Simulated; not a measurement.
**CdTe (zincblende): how the settings move a single-point run**

Aim: see which settings change the result for CdTe (zincblende), by how much, and at what cost.

Method: reference: DFT PBE, scalar-relativistic, plane waves, PAW.

### Step 1. Starting point

The structure is cubic, space group F-43m (No. 216). The conventional cell has a = 6.410 Å, b = 6.410 Å, c = 6.410 Å, α = 90.00°, β = 90.00°, γ = 90.00°. Cd (site symmetry -43m) has 4 Te at 2.78 Å in its first shell of neighbours. Te (site symmetry -43m) is surrounded by 4 Cd at 2.78 Å.

Structure file:

```
Cd Te
1.0
     0.00000    3.20500    3.20500
     3.20500    0.00000    3.20500
     3.20500    3.20500    0.00000
Cd Te
1 1
Direct
  0.00000 0.00000 0.00000
  0.25000 0.25000 0.25000
```

### Step 2. The reference run

Contents of input.yaml:

```yaml
crystal:
  lattice:
    - [0.0, 3.2049986979, 3.2049986979]
    - [3.2049986979, 0.0, 3.2049986979]
    - [3.2049986979, 3.2049986979, 0.0]
  atoms:
    - { symbol: Cd, position: [0.0, 0.0, 0.0] }
    - { symbol: Te, position: [0.25, 0.25, 0.25] }
basis:
  ecutwfc: 420
  ecutrho_ratio: 4
kpoints:
  mp_grid: { grid: [6, 6, 6] }
hamiltonian:
  xc: pbe
scf:
  occupations: { method: gaussian, width: 0.05 }
output:
  forces: true
  stress: true
  eigenvalues: true
```

On the command line:

```bash
$ dft run input.yaml --threads 4 --pin off --max-ram 8192MiB --backend cpu --events-out ev --progress --plain --runs-dir out
```

### Step 3. Changing settings: mp_grid.grid [9, 9, 9], preconditioner none, chi_scale 0.1

Edit input.yaml of step 2 so:

```diff
@@ -12,3 +12,3 @@
 kpoints:
-  mp_grid: { grid: [6, 6, 6] }
+  mp_grid: { grid: [9, 9, 9] }
 hamiltonian:
@@ -17,2 +17,4 @@
   occupations: { method: gaussian, width: 0.05 }
+  mixing: { preconditioner: none }
+  initial_density: { chi_scale: 0.1 }
 output:
@@ -20,2 +22 @@
   stress: true
-  eigenvalues: true
```

### Step 4. Variant: occupations.method tetrahedron, eigensolver.kind davidson, width left out

Edit input.yaml of step 2 so:

```diff
@@ -16,3 +16,4 @@
 scf:
-  occupations: { method: gaussian, width: 0.05 }
+  occupations: { method: tetrahedron }
+  eigensolver: { kind: davidson }
 output:
@@ -20,2 +21 @@
   stress: true
-  eigenvalues: true
```

### Step 5. Variant: xc_grid 4, mp_grid.grid [3, 3, 3], dr2_threshold 1.0e-05

Edit input.yaml of step 2 so:

```diff
@@ -11,4 +11,5 @@
   ecutrho_ratio: 4
+  xc_grid: 4
 kpoints:
-  mp_grid: { grid: [6, 6, 6] }
+  mp_grid: { grid: [3, 3, 3] }
 hamiltonian:
@@ -17,2 +18,3 @@
   occupations: { method: gaussian, width: 0.05 }
+  convergence: { dr2_threshold: 1.0e-05 }
 output:
@@ -20,2 +22 @@
   stress: true
-  eigenvalues: true
```

What does the calculation give? Wanted: for each run, ending; energy change; pressure; gap; force.

The runs gave:

| run | ending | energy change | pressure (GPa) | gap (eV) | force (eV/Å) | cycles | time |
| --- | --- | --- | --- | --- | --- | --- | --- |
| reference | converged | 0 | 4.3 | 0.87 | 0.00 | 6 | 1.3 s |
| 1: mp_grid.grid [9, 9, 9], preconditioner none, chi_scale 0.1 | converged | -3.1 meV/atom | 4.2 | 0.87 | 0.00 | 7 | 1.5 s |
| 2: occupations.method tetrahedron, eigensolver.kind davidson, width left out | converged | 0.0 meV/atom (σ→0) | 4.3 | 0.87 | 0.00 | 6 | 1.1 s |
| 3: xc_grid 4, mp_grid.grid [3, 3, 3], dr2_threshold 1.0e-05 | converged | +127.6 meV/atom | 5.2 | 0.84 | 0.00 | 6 | 0.5 s |

Residual by cycle in the longest SCF loop of each run; runs are numbered as in the table. The quantity is the density residual dr2, in eV.

```csv
cycle,reference,run 1,run 2,run 3
1,0.00263,0.237,0.0027,0.00309
2,1.8e-4,0.0456,1.6e-4,1.9e-4
3,2.6e-5,0.00838,2.8e-5,4.2e-5
4,2.6e-6,7.2e-5,5.4e-6,9.6e-6
5,1.0e-7,3.0e-6,2.6e-7,2.3e-7
6,1.4e-9,3.4e-7,6.8e-9,9.0e-9
7,-,8.3e-9,-,-
```

What this shows: The gap of the reference lacks spin-orbit coupling, though the cell holds Te.

The gaps are Kohn-Sham values of a semilocal functional, not quasiparticle or optical gaps. Such gaps usually fall short of the measured ones; spin-orbit coupling, left out here, narrows gaps with Te, so the two errors partly cancel.

**Sources of the measured values.**

**Q: What is the structure, and how large is the cell?**

A: The phase is cubic zinc blende, space group $F\bar{4}3m$, and the compiled cell edge at room temperature is $a = 6.4805 \pm 0.0004$ Å [1]. A static, zero-kelvin cell should be smaller by several thousandths of an ångström, because thermal expansion and zero-point motion both enlarge the measured one; that is well beyond the quoted uncertainty. In a nanocrystalline quantum-dot film on ZMO/CdS, annealed at low temperature, electron microscopy gives a (111) spacing of about $0.369$ nm [13]. This is a little over 1% below the spacing implied by the bulk cell, and is a doubtful guide to the ideal crystal.

**Q: What are the band gap and the nearby optical energies?**

A: The compiled gap is $1.606$ eV at 2 K [3], and the free-exciton binding energy is $10$ meV [6]. An exciton line therefore lies below the gap by that amount. Spin-orbit splitting raises the valence-band top, so a calculation without it should give a gap larger by about $0.3$ eV, other things being equal. Zero-point motion lowers the measured gap further. The $E_1$ transition is put at $3.44$ eV at 77 K and $3.28$ eV at room temperature [5], a fall of $0.16$ eV on warming.

**Q: What are the zone-centre phonons and the dielectric constants?**

A: Compiled room-temperature Raman values are $140$ cm$^{-1}$ for the TO mode and $169$ cm$^{-1}$ for the LO mode [2]. A second compilation has $140$ and $170$ cm$^{-1}$ [5], and infrared reflectivity also gives $140$ cm$^{-1}$ for TO [10]. The static relative permittivity is $10.2$ [4] and the high-frequency constant $7.2$ [7], both at room temperature. With the TO and LO frequencies above, they satisfy the Lyddane–Sachs–Teller relation to within a few per cent. Like the other figures from reference works, these suit a general comparison better than a fine test.

**Q: How stiff is the crystal, and how do its bands respond to shear?**

A: The compiled elastic constants are $C_{11} = 53.3$, $C_{12} = 36.5$ and $C_{44} = 20.4$ GPa [9]. The first two imply a bulk modulus of about $42$ GPa, as also tabulated [8]. For the valence-band shear deformation potential $b$, one paper quotes two earlier experimental results, $-1.05 \pm 0.01$ eV and $1.24$ eV, the second printed without a minus sign [12]. Their magnitudes differ by roughly $0.2$ eV. The same paper describes its own result as close to the first [12].

**Q: What happens under pressure?**

A: In a Bridgman-grown n-type single crystal compressed at room temperature, resistivity, carrier density and mobility change abruptly at about $4$ GPa [11]. The authors assign this to the transition to the rock-salt phase and find it in agreement with X-ray diffraction [11]. An onset seen on compression can lie above the equilibrium pressure that calculated enthalpies give.

Sources

[1] a printed reference work, on crystal structures and unit cells of minerals
[2] a printed reference work, on zone-centre phonons in semiconductors and insulators
[3] a printed reference work, on properties of compound semiconductors and elemental semiconductors
[4] a printed reference work, on semiconductor lattice properties for microwave transistors
[5] a printed reference work, on Raman scattering in narrow gap semiconductors
[6] a printed reference work, on luminescence-related properties of II-VI compound semiconductors
[7] a printed reference work, on mercury cadmium telluride alloy properties for infrared detectors
[8] a printed reference work, on semiconductor families for infrared photodetectors
[9] a printed reference work, on elastic constants of cubic semiconductor crystals
[10] a printed reference work, on infrared lattice optical properties of polar semiconductors
[11] "Hall-effect and resistivity measurements in CdTe and ZnTe at high pressure: Electronic structure of impurities in the zincblende phase and the semi-metallic or metallic character of the high-pressure phases" (2010, arXiv:1009.4304)
[12] "Angle-resolved optically detected magnetic resonance as a tool for strain determination in nanostructures" (2021, arXiv:2106.06451)
[13] "Study on the Aqueous CdTe Quantum Dots Solar Device Deposited by Blade Coating on Magnesium Zinc Oxide Window Layer" (2022, doi:10.3390/nano12091523)

Cost: 4 timed runs behind this (inputs of 2 atoms) took 0.5 to 1.5 s of wall time each, on 4 threads of Arm Neoverse V1. Of these: PBE single point, 1.3 s. The hosts were shared, so the times are rough. The program was a development build.
